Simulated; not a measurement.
Cell and atoms are relaxed with the symmetry kept. Start:

```cif
data_structure
_symmetry_space_group_name_H-M 'Fm-3m'
_symmetry_Int_Tables_number 225
_cell_length_a 5.9448
_cell_length_b 5.9448
_cell_length_c 5.9448
_cell_angle_alpha 90.000
_cell_angle_beta 90.000
_cell_angle_gamma 90.000
_cell_volume 210.09
loop_
_atom_site_label
_atom_site_type_symbol
_atom_site_symmetry_multiplicity
_atom_site_Wyckoff_symbol
_atom_site_fract_x
_atom_site_fract_y
_atom_site_fract_z
_atom_site_occupancy
Mg1 Mg 4 a 0.00000 0.00000 0.00000 1
Te1 Te 4 b 0.50000 0.00000 0.00000 1
```

Computed with DFT r2SCAN, scalar-relativistic, plane waves, PAW.

Settings: cutoff 500 eV, Γ-centred mesh 8×8×8 on the computed 2-atom cell, Gaussian smearing of 0.02 eV; no spin polarisation.

Task: What does it relax to?

Result: The volume increases by 0.08 Å³/atom to 26.34 Å³/atom, and the energy changes by under 0.1 meV/atom. Final structure:
```
CELL_PARAMETERS angstrom
0.00000 2.97540 2.97540
2.97540 0.00000 2.97540
2.97540 2.97540 0.00000
ATOMIC_POSITIONS crystal
Mg 0.00000 0.00000 0.00000
Te 0.50000 0.50000 0.50000
```

This rock-salt form isn't the usual stable structure of the compound.

Cost: 1 run of about 0.24 core-minutes, on Arm Neoverse V1 (shared hosts).